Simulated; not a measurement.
Input and command of a calculation (plane waves; scalar-relativistic PAW potentials unless the input names others):

```yaml
crystal:
  lattice:
    - [4.069507039, 0.0, 0.0]
    - [0.0, 4.069507039, 0.0]
    - [0.0, 0.0, 4.069507039]
  atoms:
    - { symbol: Sc, position: [0.0, 0.0, 0.0] }
    - { symbol: F, position: [0.5, 0.0, 0.0] }
    - { symbol: F, position: [0.0, 0.5, 0.0] }
    - { symbol: F, position: [0.0, 0.0, 0.5] }
basis:
  ecutwfc: 420
kpoints:
  mp_grid: { grid: [6, 6, 6] }
hamiltonian:
  xc: gga
scf:
  occupations: { method: gaussian, width: 0.02 }
  max_iter: 50
output:
  forces: true
  eigenvalues: true
  stress: true
```

```bash
dft run input.yaml --threads 1 --pin off --max-ram 1331MiB --backend cpu --events-out ev --progress --plain --runs-dir out
```

Task: What will the program do with this input?

Result: The program refuses it, because of an unknown functional (hamiltonian.xc: "pbe" → "gga"). With the sound run's settings it is accepted.

Abridged log:
```
Error: YAML parse error: error: line 16 column 7: hamiltonian.xc: unknown variant `gga`, expected one of `lda`, `lda-pw`, `pw92`, `pbe`, `pbesol`, `rpbe`, `revpbe`, `blyp`, `pbe0`, `revpbe0`, `b3lyp`, `b3lyp5`, `hse06`, `wpbeh`, `hiss`, `lc_wpbe`, `cam_b3lyp`, `hf`, `r2scan`, `r2scanh`, `r2scan0`, `r2scan50`
  --> <input>:16:7
   |
14 |   mp_grid: { grid: [6, 6, 6] }
15 | hamiltonian:
16 |   xc: gga
   |       ^ hamiltonian.xc: unknown variant `gga`, expected one of `lda`, `lda-pw`, `pw92`, `pbe`, `pbesol`, `rpbe`, `revpbe`, `blyp`, `pbe0`, `revpbe0`, `b3lyp`, `b3lyp5`, `hse06`, `wpbeh`, `hiss`, `lc_wpbe`, `cam_b3lyp`, `hf`, `r2scan`, `r2scanh`, `r2scan0`, `r2scan50`
17 | scf:
18 |   occupations: { method: gaussian, width: 0.02 }
   |
```